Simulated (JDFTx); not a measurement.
# NbRu3: equation of state with PBEsol

Crystal: NbRu3.

```xyz
4
Lattice="3.8851 0.0000 0.0000 0.0000 3.8851 0.0000 0.0000 0.0000 3.8851" Properties=species:S:1:pos:R:3 pbc="T T T"
Ru    1.9426    0.0000    1.9426
Ru    1.9426    1.9426    0.0000
Ru    0.0000    1.9426    1.9426
Nb    0.0000    0.0000    0.0000
```

The cell comes from a database or a generator and needn't be the stable form of this composition.

```
Program             : JDFTx 1.7.0 (patched build)
Task                : equation of state
Functional          : PBEsol
Potentials or basis : PseudoDojo-SR-PBEsol-0.4.1-standard with smoothed tails
Cutoff              : 1143 eV
Density cutoff      : 9143 eV
k mesh              : 7 × 7 × 7
Occupations         : fermi-dirac, width 0.05 eV
Spin                : no spin polarisation
```

The equilibrium volume is 14.30 Å³/atom and the bulk modulus is 295 GPa. The pressure derivative of the bulk modulus is 4.5.

Energy against volume, from the lowest point:
| volume (Å³/atom) | energy (meV/atom) |
| --- | --- |
| 13.781 | 18.21 |
| 14.074 | 3.06 |
| 14.367 | 0.00 |
| 14.661 | 7.73 |
| 14.954 | 25.11 |
| 15.247 | 51.09 |
| 15.540 | 84.74 |
